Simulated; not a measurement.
## HfGeS from LDA upwards

The starting cell is an entry of the Crystallography Open Database (1964):

```
Hf Ge S
1.0
     3.61000    0.00000    0.00000
     0.00000    3.61000    0.00000
     0.00000    0.00000    7.94000
Hf Ge S
2 2 2
Cartesian
  0.0000 1.8050 2.1835
  1.8050 0.0000 5.7565
  0.0000 0.0000 0.0000
  1.8050 1.8050 0.0000
  0.0000 1.8050 4.8990
  1.8050 0.0000 3.0410
```

Atoms and cell were relaxed at zero pressure with plane-wave PAW DFT (one set of PAW datasets, made under PBE, for all functionals; 420 eV, r2SCAN 500 eV; 9×9×4 Γ-centred mesh, fermi-dirac occupations of width 0.100 eV; no spin polarisation, no spin-orbit coupling, no dispersion correction), keeping the symmetry (P4/nmm, No. 129).

Task: Which functional gives the smallest cell, and how wide is the spread?

Result: The relaxed conventional cells:

| functional | a (Å) | c (Å) | volume (Å³/atom) |
| --- | --- | --- | --- |
| LDA | 3.557 | 7.829 | 16.51 |
| PBEsol | 3.587 | 7.891 | 16.92 |
| PBE | 3.638 | 7.983 | 17.61 |
| r2SCAN | 3.620 | 7.952 | 17.37 |
| the entry | 3.610 | 7.940 | 17.25 |

LDA gives the smallest volume and PBE the largest, 6.7 % more, the usual order, since LDA overbinds and PBE's gradient terms loosen the lattice. Against the entry's volume: LDA -4.3 %, PBEsol -1.9 %, PBE +2.1 %, r2SCAN +0.7 %. No verdict is drawn from this: the entry is old or was flagged in a check, so the entry may be off as well as the functionals.

Caveats: each relaxation keeps the start's symmetry, so a distorted cell may lie lower; computed cells are at 0 K with fixed nuclei, while the entry holds thermal expansion, often some tenths of a per cent in volume and more in soft crystals.

Time and hardware: 5 timed runs behind this (inputs of 6 atoms) took 64 s to 2.4 min of wall time each (median 74 s), on 2 threads of Arm Neoverse V1. Launch command: `dft run input.yaml --threads 2 --pin off --max-ram 5632MiB --backend cpu --events-out ev --progress --plain --runs-dir out`. The hosts were shared with other jobs. The program was a development build.
